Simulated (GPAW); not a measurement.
Runs of GPAW 26.7.0 on BAs. Symmetry: F-43m, No. 216, cubic system. The conventional cell has a = 4.777 Å, b = 4.777 Å, c = 4.777 Å, α = 90.00°, β = 90.00°, γ = 90.00°. As (site symmetry -43m) has 4 B at 2.07 Å as nearest neighbours. Around B (site symmetry -43m) lie 4 As at 2.07 Å. 

```tsv
task	level	potentials or basis	spin	cell	k mesh	optimizer	fmax	max steps	convergence	data set	gap on the mesh (eV)	pressure (GPa)	relaxed volume (Å³/atom)
relaxation of cell and atoms	PBEsol+D3(BJ)	PAW data sets generated in the run's folder for this functional, pw	off	relaxed	10 × 10 × 10	BFGS	0.02 eV/Å	60	density=1e-05 forces=0.0001	-	1.06	0.1	13.28
band structure	revTPSS	GPAW PAW data sets (gpaw-data 1.2.1), pw	SOC, no magnetisation	as given	8 × 8 × 8	-	-	-	-	-	(b)	0.5	-
relaxation of cell and atoms	PBEsol+D3(BJ)+ATM	PAW data sets generated in the run's folder for this functional, pw	off	relaxed	10 × 10 × 10	BFGS	0.02 eV/Å	60	density=1e-05 forces=0.0001	-	1.06	0.1	13.33
relaxation of cell and atoms	PBEsol+D4	PAW data sets generated in the run's folder for this functional, pw	off	relaxed	10 × 10 × 10	BFGS	0.02 eV/Å	60	density=1e-05 forces=0.0001	-	1.06	0.0	13.36
relaxation of cell and atoms	PBEsol+D3	PAW data sets generated in the run's folder for this functional, pw	off	relaxed	10 × 10 × 10	BFGS	0.02 eV/Å	60	density=1e-05 forces=0.0001	-	(a)	0.0	13.41
```

Alike in all rows: cutoff (eV) 800; smearing fermi-dirac 0.05 eV.

**Question.** Fill in the values left out.

**Answer.** (a) 1.07; (b) 1.03.

Caveats: the real-space grid changes only in steps as the cell moves (some runs); spin-orbit coupling was added after a scalar SCF, so levels and gaps hold it while energy, forces, pressure and moments don't (some runs); this program's spin-orbit splittings come out too wide for heavy elements (some runs); the PAW data sets were made with another functional, which shifts forces and pressure a little (some runs).

A k mesh can miss the band edges, and rows without SOC leave out spin-orbit coupling on As.

Run times: 5 timed runs behind this (inputs of 2 atoms) needed 44 to 94 s of wall time each (median 48 s), on one thread of Arm Neoverse V1 or Intel Xeon Platinum 8488C (Sapphire Rapids). Of these: PBEsol+D3 cell relaxation, 44 s; PBEsol+D3(BJ) cell relaxation, 44 s; PBEsol+D4 cell relaxation, 90 s; revTPSS band structure, 94 s. The times give a sense of scale, and aren't a controlled comparison. The hosts were shared with other jobs.
